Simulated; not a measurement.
**Trial inputs on BaSn$_{2}$**

The reference input for the program (plane-wave DFT with PAW):

```yaml
crystal:
  lattice:
    - [4.6519999227, 0.0, 0.0]
    - [-2.3259999614, 4.0287501115, 0.0]
    - [0.0, 0.0, 5.546]
  atoms:
    - { symbol: Ba, position: [0.0, 0.0, 0.5] }
    - { symbol: Sn, position: [0.6666666667, 0.3333333333, 0.89694] }
    - { symbol: Sn, position: [0.3333333333, 0.6666666667, 0.10306] }
basis:
  ecutwfc: 420
kpoints:
  mp_grid: { grid: [6, 6, 4] }
hamiltonian:
  xc: pbe
scf:
  occupations: { method: gaussian, width: 0.1 }
output:
  forces: true
  stress: true
  eigenvalues: true
```

Command:

```bash
dft run input.yaml --threads 1 --pin off --max-ram 1331MiB --backend cpu --events-out ev --progress --plain --runs-dir out
```

The run converges in 7 SCF iterations on 24 irreducible k-points: pressure 2.03 GPa, largest force 0.080 eV/Å, no gap.

The inputs are trials, many of them unsound on purpose. Their numbers show the effect of the settings and aren't properties of the material. Each trial's input is given as a difference from the reference's; energies are extrapolated to zero smearing where there is one, and pressure is positive in compression.

Trial 1:

```diff
 kpoints:
+  band_path: { path: [[0, 0, 0], [0.5, 0, 0], [0.5, 0.5, 0.5]], npoints: 4 }
```

The run converges in 7 SCF iterations on 24 irreducible k-points: the reference's energy to 0.01 meV per atom, pressure 2.03 GPa, largest force 0.080 eV/Å, no gap.

Trial 2:

```diff
 basis:
-  ecutwfc: 420
+  ecutwfc: 0
 kpoints:
-  mp_grid: { grid: [6, 6, 4] }
+  mp_grid: { grid: [7, 6, 1] }
 scf:
-  occupations: { method: gaussian, width: 0.1 }
+  occupations: { method: methfessel_paxton, width: 0.0016 }
+  n_extra_bands: 1
+  convergence: { dr2_threshold: "1e-3 eV" }
+  max_iter: 94
 output:
-  stress: true
+  stress: false
```

The program refuses the input:

```text
Error: invalid value for `basis.ecutwfc`: must be finite and > 0; got 0 eV
```

Next try, with these keys changed back:

```diff
 basis:
-  ecutwfc: 0
+  ecutwfc: 420
```

The run converges in 4 SCF iterations on 22 irreducible k-points: energy 207 meV per atom above the reference, largest force 0.254 eV/Å, gap on the sampled k-points 0.38 eV (the reference is a metal, so it comes from the sampling or the changed settings). It warns that the SCF threshold is loose for the forces; that not every printed level is settled; that the mesh lowers the symmetry.

Trial 3 (volume scaled):

```diff
 crystal:
   lattice:
-    - [4.6519999227, 0.0, 0.0]
-    - [-2.3259999614, 4.0287501115, 0.0]
-    - [0.0, 0.0, 5.546]
+    - [4.5096810218, 0.0, 0.0]
+    - [-2.2548405109, 3.9054983278, 0.0]
+    - [0.0, 0.0, 5.3763309033]
 kpoints:
-  mp_grid: { grid: [6, 6, 4] }
+  mp_grid: { grid: [3, 3, 4] }
 scf:
+  convergence: { dr2_threshold: "1e-3 eV" }
```

The run converges in 6 SCF iterations on 10 irreducible k-points: energy 140 meV per atom above the reference, pressure 7.63 GPa, largest force 0.148 eV/Å, gap on the sampled k-points 0.31 eV (the reference is a metal, so it comes from the sampling or the changed settings). It warns that the SCF threshold is loose for the forces; that the SCF threshold is loose for the stress.

Trial 4:

```diff
-basis:
-  ecutwfc: 420
+basis: {}
 hamiltonian:
-  xc: pbe
+  xc: rpbe
 scf:
-  occupations: { method: gaussian, width: 0.1 }
+  occupations: { method: fermi_dirac, width: "300 K" }
+  n_extra_bands: 1
```

The run converges in 6 SCF iterations on 24 irreducible k-points: pressure 3.43 GPa, largest force 0.104 eV/Å. Forces of RPBE on these PAW sets can be off by 10 %.

Trial 5:

```diff
-basis:
-  ecutwfc: 420
+basis: {}
 hamiltonian:
-  xc: pbe
+  xc: revpbe
```

The run converges in 7 SCF iterations on 24 irreducible k-points: pressure 3.04 GPa, largest force 0.088 eV/Å. Forces of revPBE on these PAW sets can be off by 10 %.

Trial 6 (volume scaled):

```diff
 crystal:
   lattice:
-    - [4.6519999227, 0.0, 0.0]
-    - [-2.3259999614, 4.0287501115, 0.0]
-    - [0.0, 0.0, 5.546]
+    - [4.92971735, 0.0, 0.0]
+    - [-2.464858675, 4.2692604586, 0.0]
+    - [0.0, 0.0, 5.8770878928]
 basis:
-  ecutwfc: 420
+  ecutwfc: 240
 kpoints:
-  mp_grid: { grid: [6, 6, 4] }
+  mp_grid: { kspacing: 1.2 }
 scf:
+  algorithm: density_mixing
+  max_iter: 40
```

The run converges in 8 SCF iterations on 2 irreducible k-points: energy 1.18 eV per atom above the reference, pressure -0.77 GPa (unreliable at so low a cutoff), largest force 0.666 eV/Å (unreliable too), gap on the sampled k-points 0.48 eV (the reference is a metal, so it comes from the sampling or the changed settings). It warns that the cutoff lies under the recommended one, 420 eV for these potentials.

Wall time of the runs with 3 atoms in the input, where recorded: PBE single point (5 runs), 1.6 to 8.6 s each; RPBE single point, 7.3 s; revPBE single point, 7.9 s. They ran on one thread (processor not recorded). Each time covers all that its run computed. The program was a development build.
